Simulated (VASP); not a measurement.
# K2NaAlH6 (Fm-3m) in VASP: single point with PBE

Aim: the single point of K2NaAlH6 with PBE.

Everything below comes from runs of VASP 6.6.1. Logs are shortened: lines on timing, memory, paths and dates and some standing lists are left out, and cuts for length are marked.

## (1) The structure

The structure is cubic, space group Fm-3m (No. 225). The conventional cell has a = 8.028 Å, b = 8.028 Å, c = 8.028 Å, α = 90.00°, β = 90.00°, γ = 90.00°. K (site symmetry -43m) is surrounded by 12 H at 2.85 Å. Around Na (site symmetry m-3m) lie 6 H at 2.25 Å. Around Al (site symmetry m-3m) lie 6 H at 1.76 Å. H (site symmetry 4mm) is surrounded by 1 Al at 1.76 Å.

The cell comes from a database or a generator and needn't be the stable form of this composition.

## (2) Single point, PBE

Contents of INCAR:

```
ALGO = Fast
EDIFF = 1E-6
ENCUT = 520
GGA = PE
ISIF = 2
ISMEAR = 0
LASPH = True
LCHARG = False
LREAL = False
LWAVE = False
NBANDS = 28
NELM = 100
PREC = Accurate
SIGMA = 0.01
```

Contents of KPOINTS:

```
k-points
0
Gamma
  4 4 4
```

Contents of POSCAR:

```
K2NaAlH6
1.0
    0.0000000000      4.0140330000      4.0140330000
    4.0140330000      0.0000000000      4.0140330000
    4.0140330000      4.0140330000      0.0000000000
K Na Al H
2 1 1 6
Direct
    0.2500000000      0.2500000000      0.2500000000
    0.7500000000      0.7500000000      0.7500000000
    0.5000000000      0.5000000000      0.5000000000
    0.0000000000      0.0000000000      0.0000000000
    0.2195250000      0.7804750000      0.2195250000
    0.2195250000      0.7804750000      0.7804750000
    0.7804750000      0.2195250000      0.7804750000
    0.7804750000      0.2195250000      0.2195250000
    0.7804750000      0.7804750000      0.2195250000
    0.2195250000      0.2195250000      0.7804750000
```

Potentials or basis: VASP PAW PBE potentials, release 64 (K_sv, Na_pv, Al, H).

The run is started by

```console
cat potpaw_PBE.64/K_sv/POTCAR potpaw_PBE.64/Na_pv/POTCAR potpaw_PBE.64/Al/POTCAR potpaw_PBE.64/H/POTCAR > POTCAR
mpirun -np 1 vasp_std > vasp.out
```

OUTCAR:

```text
EDIFF = 1E-6
   ENCUT = 520
   GGA = PE
   ISIF = 2
   ISMEAR = 0
   LASPH = True
   LREAL = False
   NELM = 100
   PREC = Accurate

 ion  position               nearest neighbor table
   1  0.250  0.250  0.250-   4 3.48   4 3.48   4 3.48   4 3.48
   2  0.750  0.750  0.750-   4 3.48   4 3.48   4 3.48   4 3.48
   3  0.500  0.500  0.500-
   4  0.000  0.000  0.000-   5 1.76   6 1.76   7 1.76   8 1.76   9 1.76  10 1.76   2 3.48   2 3.48
                             2 3.48   1 3.48   1 3.48   1 3.48   2 3.48   1 3.48
   5  0.220  0.780  0.220-   4 1.76
   6  0.220  0.780  0.780-   4 1.76
   7  0.780  0.220  0.780-   4 1.76
   8  0.780  0.220  0.220-   4 1.76
   9  0.780  0.780  0.220-   4 1.76
  10  0.220  0.220  0.780-   4 1.76

  LATTYP: Found a face centered cubic cell.
 ALAT       =     8.0280660000

  Lattice vectors:

 A1 = (   0.0000000000,   4.0140330000,   4.0140330000)
 A2 = (   4.0140330000,   0.0000000000,   4.0140330000)
 A3 = (   4.0140330000,   4.0140330000,   0.0000000000)

Analysis of symmetry for initial positions (statically):
=====================================================================
 Subroutine PRICEL returns:
 Original cell was already a primitive cell.

 Routine SETGRP: Setting up the symmetry group for a
 face centered cubic supercell.

 Subroutine GETGRP returns: Found 48 space group operations
 (whereof 48 operations were pure point group operations)
 out of a pool of 48 trial point group operations.

The static configuration has the point symmetry O_h .

Analysis of symmetry for dynamics (positions and initial velocities):
=====================================================================
 Subroutine PRICEL returns:
 Original cell was already a primitive cell.

 Routine SETGRP: Setting up the symmetry group for a
 face centered cubic supercell.

 Subroutine GETGRP returns: Found 48 space group operations
 (whereof 48 operations were pure point group operations)
 out of a pool of 48 trial point group operations.

The dynamic configuration has the point symmetry O_h .

 Subroutine INISYM returns: Found 48 space group operations
 (whereof 48 operations are pure point group operations),
 and found     1 'primitive' translations

----------------------------------------------------------------------------------------

                                     Primitive cell

  volume of cell :     129.3519

  direct lattice vectors                    reciprocal lattice vectors
     0.000000000  4.014033000  4.014033000    -0.124563002  0.124563002  0.124563002
     4.014033000  0.000000000  4.014033000     0.124563002 -0.124563002  0.124563002
     4.014033000  4.014033000  0.000000000     0.124563002  0.124563002 -0.124563002

  length of vectors
     5.676699908  5.676699908  5.676699908     0.215749448  0.215749448  0.215749448

  position of ions in fractional coordinates (direct lattice)
     0.250000000  0.250000000  0.250000000
     0.750000000  0.750000000  0.750000000
     0.500000000  0.500000000  0.500000000
     0.000000000  0.000000000  0.000000000
     0.219525000  0.780475000  0.219525000
     0.219525000  0.780475000  0.780475000
     0.780475000  0.219525000  0.780475000
     0.780475000  0.219525000  0.219525000
     0.780475000  0.780475000  0.219525000
     0.219525000  0.219525000  0.780475000

  ion indices of the primitive-cell ions
   primitive index   ion index
                 1           1
                 2           2
                 3           3
                 4           4
                 5           5
                 6           6
                 7           7
                 8           8
                 9           9
                10          10

----------------------------------------------------------------------------------------

 KPOINTS: k-points

Automatic generation of k-mesh.
 Grid dimensions read from file:
 generate k-points for:    4    4    4

 Generating k-lattice:

  Cartesian coordinates                     Fractional coordinates (reciprocal lattice)
    -0.031140750  0.031140750  0.031140750     0.250000000  0.000000000  0.000000000
     0.031140750 -0.031140750  0.031140750     0.000000000  0.250000000  0.000000000
     0.031140750  0.031140750 -0.031140750     0.000000000  0.000000000  0.250000000

  Length of vectors
     0.053937362  0.053937362  0.053937362

  Shift w.r.t. Gamma in fractional coordinates (k-lattice)
     0.000000000  0.000000000  0.000000000

 Subroutine IBZKPT returns following result:
 ===========================================

 Found      8 irreducible k-points:

 Following reciprocal coordinates:
            Coordinates               Weight
  0.000000  0.000000  0.000000      1.000000
  0.250000  0.000000  0.000000      8.000000
  0.500000  0.000000  0.000000      4.000000
  0.250000  0.250000  0.000000      6.000000
  0.500000  0.250000  0.000000     24.000000
 -0.250000  0.250000  0.000000     12.000000
  0.500000  0.500000  0.000000      3.000000
 -0.250000  0.500000  0.250000      6.000000
   k-points           NKPTS =      8   k-points in BZ     NKDIM =      8   number of bands    NBANDS=     28
   number of dos      NEDOS =    301   number of ions     NIONS =     10
   total plane-waves  NPLWV =  74088
   dimension x,y,z NGX =    42 NGY =   42 NGZ =   42
   dimension x,y,z NGXF=    84 NGYF=   84 NGZF=   84
   ions per type =               2   1   1   6
   NGX,Y,Z   is equivalent  to a cutoff of  12.30, 12.30, 12.30 a.u.
   NGXF,Y,Z  is equivalent  to a cutoff of  24.60, 24.60, 24.60 a.u.
 SYSTEM =  unknown system
   PREC   = accura    normal or accurate (medium, high low for compatibility)
   ISTART =      0    job   : 0-new  1-cont  2-samecut
   ICHARG =      2    charge: 1-file 2-atom 10-const
   ISPIN  =      1    spin polarized calculation?
   LNONCOLLINEAR =      F non collinear calculations
   LSORBIT =      F    spin-orbit coupling
   LASPH  =      T    aspherical Exc in radial PAW
   ENCUT  =  520.0 eV  38.22 Ry    6.18 a.u.  10.55 10.55 10.55*2*pi/ulx,y,z
   NELM   =    100;   NELMIN=  2; NELMDL= -5     # of ELM steps
   EDIFF  = 0.1E-05   stopping-criterion for ELM
   LREAL  =      F    real-space projection
   EDIFFG = 0.1E-04   stopping-criterion for IOM
   NSW    =      0    number of steps for IOM
   IBRION =     -1    ionic relax: 0-MD 1-quasi-New 2-CG
   NFREE  =      0    steps in history (QN), initial steepest desc. (CG)
   ISIF   =      2    stress and relaxation
   ISYM   =      2    0-nonsym 1-usesym 2-fastsym
   POTIM  = 0.5000    time-step for ionic-motion
   TEBEG  =    0.0;   TEEND  =   0.0 temperature during run
   PSTRESS=    0.0 pullay stress
   NELECT =      34.0000    total number of electrons
   NUPDOWN=      -1.0000    fix difference up-down
   EMIN   =  10.00;   EMAX   =-10.00  energy-range for DOS
   EFERMI =   0.00;   METHOD = LEGACY
   ISMEAR =     0;   SIGMA  =   0.01  broadening in eV -4-tet -1-fermi 0-gaus
   EFERMI_NEDOS =   21; number of points for ismear=-14 and -15
   IALGO  =     68    algorithm
   IMIX   =      4    mixing-type and parameters
     AMIX     =   0.40;   BMIX     =  1.00
     AMIX_MAG =   1.60;   BMIX_MAG =  1.00
  volume/ion in A,a.u.               =      12.94        87.29
  Fermi-wavevector in a.u.,A,eV,Ry     =   1.048681  1.981720 14.962769  1.099733
  Thomas-Fermi vector in A             =   2.183613
   LORBIT       =      0    0 simple, 1 ext, 2 COOP (PROOUT), +10 PAW based schemes
   GGA     = PE    functional components
   LHFCALC =     F    Hartree Fock is set to
   AEXX    =    0.0000 exact exchange contribution
   IVDW    =     0    specifies the selected vdW correction
   LEPSILON=     F    determine dielectric tensor
   LRPA    =     F    only Hartree local field effects (RPA)
 non-spin polarized calculation
 RMM-DIIS sequential band-by-band and
 Gauss-broadening in eV      SIGMA  =   0.01
  energy-cutoff  :      520.00
  volume of cell :      129.35
 maximum number of plane-waves:      3511
   NGX = 21   NGY = 21   NGZ = 21

 number of electron      33.9999993 magnetization

 Free energy of the ion-electron system (eV)
  ---------------------------------------------------
  ext. energy  EPLUGINS =         0.00000000
  ---------------------------------------------------
  free energy    TOTEN  =       -29.87955742 eV

  energy without entropy =      -29.87955742  energy(sigma->0) =      -29.87955742

 E-fermi :   0.3161     XC(G=0):  -8.3176

 val. band max:        0.1754794240   @ k =   0.5000   0.5000   0.0000
 cond. band min:       2.6402049995   @ k =   0.0000   0.0000   0.0000
 fundamental gap:      2.4647255755
 Fermi energy:         0.3160776420

 k-point     1 :       0.0000    0.0000    0.0000
  band No.  band energies     occupation
      1     -29.0447      2.00000
      2     -29.0105      2.00000
      3     -22.5695      2.00000
      4     -22.5695      2.00000
      5     -22.5695      2.00000
      6     -12.6250      2.00000
[... 20 lines left out ...]
     27       9.1889      0.00000
     28       9.2164      0.00000

 k-point     2 :       0.2500    0.0000    0.0000
  band No.  band energies     occupation
      1     -29.0395      2.00000
      2     -29.0153      2.00000
      3     -22.5695      2.00000
      4     -22.5695      2.00000
      5     -22.5695      2.00000
      6     -12.6211      2.00000
[... 20 lines left out ...]
     27       9.1182      0.00000
     28       9.2499      0.00000

 k-point     3 :       0.5000    0.0000    0.0000
  band No.  band energies     occupation
      1     -29.0273      2.00000
      2     -29.0271      2.00000
      3     -22.5696      2.00000
      4     -22.5696      2.00000
      5     -22.5695      2.00000
      6     -12.6036      2.00000
[... 20 lines left out ...]
     27       8.8196      0.00000
     28       9.0559      0.00000

 k-point     4 :       0.2500    0.2500    0.0000
  band No.  band energies     occupation
      1     -29.0388      2.00000
      2     -29.0159      2.00000
      3     -22.5696      2.00000
      4     -22.5696      2.00000
      5     -22.5693      2.00000
      6     -12.6474      2.00000
[... 20 lines left out ...]
     27       9.3117      0.00000
     28       9.3248      0.00000

 k-point     5 :       0.5000    0.2500    0.0000
  band No.  band energies     occupation
      1     -29.0312      2.00000
      2     -29.0231      2.00000
      3     -22.5696      2.00000
      4     -22.5696      2.00000
      5     -22.5694      2.00000
      6     -12.6848      2.00000
[... 20 lines left out ...]
     27       8.5607      0.00000
     28       9.2071      0.00000

 k-point     6 :      -0.2500    0.2500    0.0000
  band No.  band energies     occupation
      1     -29.0329      2.00000
      2     -29.0215      2.00000
      3     -22.5696      2.00000
      4     -22.5695      2.00000
      5     -22.5695      2.00000
      6     -12.6757      2.00000
[... 20 lines left out ...]
     27       8.8855      0.00000
     28       9.1202      0.00000

 k-point     7 :       0.5000    0.5000    0.0000
  band No.  band energies     occupation
      1     -29.0328      2.00000
      2     -29.0213      2.00000
      3     -22.5697      2.00000
      4     -22.5697      2.00000
      5     -22.5692      2.00000
      6     -12.7335      2.00000
[... 20 lines left out ...]
     27       9.0216      0.00000
     28       9.5245      0.00000

 k-point     8 :      -0.2500    0.5000    0.2500
  band No.  band energies     occupation
      1     -29.0270      2.00000
      2     -29.0270      2.00000
      3     -22.5697      2.00000
      4     -22.5695      2.00000
      5     -22.5695      2.00000
      6     -12.7100      2.00000
[... 20 lines left out ...]
     27       8.1561      0.00000
     28       8.5219      0.00000

------------------------ aborting loop because EDIFF is reached ----------------------------------------

  FORCE on cell =-STRESS in cart. coord.  units (eV):
  Direction    XX          YY          ZZ          XY          YZ          ZX
  --------------------------------------------------------------------------------------
  -------------------------------------------------------------------------------------
  Total        0.9111339      0.9111339      0.9111339      0.0000000      0.0000000     -0.0000000
  in kB       11.2854782     11.2854782     11.2854782      0.0000000      0.0000000     -0.0000000
  external PRESSURE =      11.2854782 kB  Pullay stress =       0.0000000 kB

 VOLUME and BASIS-vectors are now :
 -----------------------------------------------------------------------------
  energy-cutoff  :      520.00
  volume of cell :      129.35
      direct lattice vectors                 reciprocal lattice vectors
     0.000000000  4.014033000  4.014033000    -0.124563002  0.124563002  0.124563002
     4.014033000  0.000000000  4.014033000     0.124563002 -0.124563002  0.124563002
     4.014033000  4.014033000  0.000000000     0.124563002  0.124563002 -0.124563002

 POSITION                                       TOTAL-FORCE (eV/Angst)
 -----------------------------------------------------------------------------------
      2.00702      2.00702      2.00702        -0.000000      0.000000      0.000000
      6.02105      6.02105      6.02105        -0.000000      0.000000      0.000000
      4.01403      4.01403      4.01403        -0.000000      0.000000      0.000000
      0.00000      0.00000      0.00000        -0.000000      0.000000      0.000000
      4.01403      1.76236      4.01403        -0.000000      0.047679      0.000000
      6.26570      4.01403      4.01403        -0.047679      0.000000      0.000000
      4.01403      6.26570      4.01403        -0.000000     -0.047679      0.000000
      1.76236      4.01403      4.01403         0.047679      0.000000      0.000000
      4.01403      4.01403      6.26570        -0.000000      0.000000     -0.047679
      4.01403      4.01403      1.76236        -0.000000      0.000000      0.047679
 -----------------------------------------------------------------------------------
    total drift:                               -0.000000     -0.000000      0.000000

  FREE ENERGIE OF THE ION-ELECTRON SYSTEM (eV)
  ---------------------------------------------------
  free  energy   TOTEN  =       -29.8795574207 eV

  energy  without entropy=      -29.8795574207  energy(sigma->0) =      -29.87955742
```

Wall time 35 s (1 thread of Intel Xeon 6975P-C (Granite Rapids), shared host); peak memory 0.27 GiB.

Results:

| Property | Result |
| --- | --- |
| Free energy | -29.8796 eV |
| Pressure | 1.1 GPa |
| Largest force | 0.048 eV/Å |
| Band gap on the k mesh | 2.46 eV, indirect (least direct gap 2.90 eV) |

Forces in eV/Å, atoms in the order of the input:
```
K    0.000  0.000  0.000
K    0.000  0.000  0.000
Na   0.000  0.000  0.000
Al   0.000  0.000  0.000
H    0.000  0.048  0.000
H   -0.048  0.000  0.000
H    0.000 -0.048  0.000
H    0.048  0.000  0.000
H    0.000  0.000 -0.048
H    0.000  0.000  0.048
```
